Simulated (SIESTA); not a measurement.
The system is NiS.

```
Ni S
1.0
     3.42500    0.00000    0.00000
    -1.71250    2.96614    0.00000
     0.00000    0.00000    5.34000
Ni S
2 2
Cartesian
  0.0000 0.0000 2.6700
  0.0000 0.0000 0.0000
  1.7125 0.9887 4.0050
  0.0000 1.9774 1.3350
```

Base run:

* Program: SIESTA 5.4.2
* Functional: PBEsol
* Potentials or basis: PseudoDojo 0.4 standard (PBEsol files)
* Basis: DZP (energy shift 0.003 Ry; two zetas on semicore shells)
* Grid cutoff: 800 Ry
* Energy shift: 0.003 Ry
* k mesh: 9 × 9 × 5
* Occupations: fermi-dirac, width 0.05 eV
* Spin: collinear spin, ferromagnetic start
* Starting moments: [1.0, 1.0, 0.0, 0.0] μB

Its results: band gap on the k mesh none (metal or under the smearing width); pressure -8.4 GPa; net moment 0.00 μB per cell.

The run is repeated on the same cell with these changes: functional from PBEsol to LDA; potentials or basis from PseudoDojo 0.4 standard (PBEsol files) to PseudoDojo 0.4 standard (LDA files). What comes out?

Band gap on the k mesh none (metal or under the smearing width); pressure -12.4 GPa; net moment 0.00 μB per cell.

Caveats: short orbitals over semicore shells can move pressures by several GPa; the basis of atomic orbitals isn't converged, which shifts pressures, moduli and gaps.

Wall-clock times with 4 atoms in the input: LDA band structure, 2.2 min; PBEsol band structure, 2.4 min. They ran on one thread of Arm Neoverse V2. Launch command of the longer: `siesta < NiS.fdf > NiS.out 2>&1`. This isn't a like-for-like benchmark. The hosts were shared with other jobs.
